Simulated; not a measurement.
# How much do the gradients of BP with a P vacancy depend on the method?

Cell: a supercell of BP (zinc blende type, F-43m) built from a structure deposited in the COD, with the ions relaxed around the defect (PBE).

Space group F-43m (No. 216); a = 13.6140 Å.

```csv
site,Wyckoff,site symmetry,x,y,z
B1,16e,.3m,0.4036,0.0964,0.4036
B3,24g,2.mm,0.7500,0.0845,0.7500
B5,48h,..m,0.7509,0.9170,0.5830
B14,4d,-43m,0.7500,0.7500,0.7500
B18,16e,.3m,0.0832,0.5832,0.9168
P28,48h,..m,0.6668,0.9979,0.6668
P31,16e,.3m,0.8334,0.8334,0.6666
P35,16e,.3m,0.1664,0.6664,0.8336
P41,24f,2.mm,0.0000,0.6662,0.0000
```

One atom of each set is listed; the run and its k-mesh use a cell of 53 atoms with edges of 9.63, 9.63, 9.63 Å.

First run. Level of theory: DFT, PBE, plane waves and PAW, scalar-relativistic, 420 eV cutoff, Γ-centred 3×3×3 k-points, Fermi–Dirac smearing 0.01 eV, cell charge +3.

```csv
site,V_zz (10²¹ V/m²),η
B1,3.24,0.00
B3,0.41,0.56
B5,-0.11,0.96
B18,0.033,0.00
P28,1.44,0.38
P31,-0.088,0.00
P35,0.079,0.00
P41,-0.19,0.62
```

Second run. The same atoms and settings, except that the functional is r2SCAN and the cutoff is 500 eV.

Task: What does the second run give?

Result: 

```tsv
site	V_zz	η	change of V_zz
B1	3.51	0.00	+0.27
B3	0.44	0.62	+0.03
B5	-0.13	0.89	-0.02
B18	0.045	0.00	+0.01
P28	1.67	0.45	+0.23
P31	-0.18	0.00	-0.09
P35	-0.050	0.00	-0.13
P41	-0.24	0.69	-0.05
```

The largest change of V_zz is on B1, from 3.24 to 3.51. In per cent, |V_zz| changes by +8 on B (all sites that start above 2). V_zz changes sign on P35 (same axis). Sites without a gradient aren't listed.

The run isn't spin-polarised, and a state with spin may lie lower. The defect repeats with the cell of 53 atoms, so it feels its images: sites between two images don't show the values beside a lone defect, and zeros or small values of η there can come from the images' arrangement. The relaxation keeps the symmetry of the vacancy's site, so distortions that break it, Jahn–Teller ones too, aren't explored. A uniform background compensates the cell's charge. The defect cell has no gap above 0.1 eV on its mesh, so the values can hang on the smearing and the k-mesh.

Time and hardware: of two timed runs behind this (inputs of 53 atoms), the shorter took 4.2 min of wall time and the longer 8 min, on one thread of Arm Neoverse N1. Launch command: `dft run input.yaml --threads 1 --pin off --max-ram 3072MiB --backend cpu --events-out ev --progress --plain --runs-dir out`. The hosts were shared, and the program was a development build.
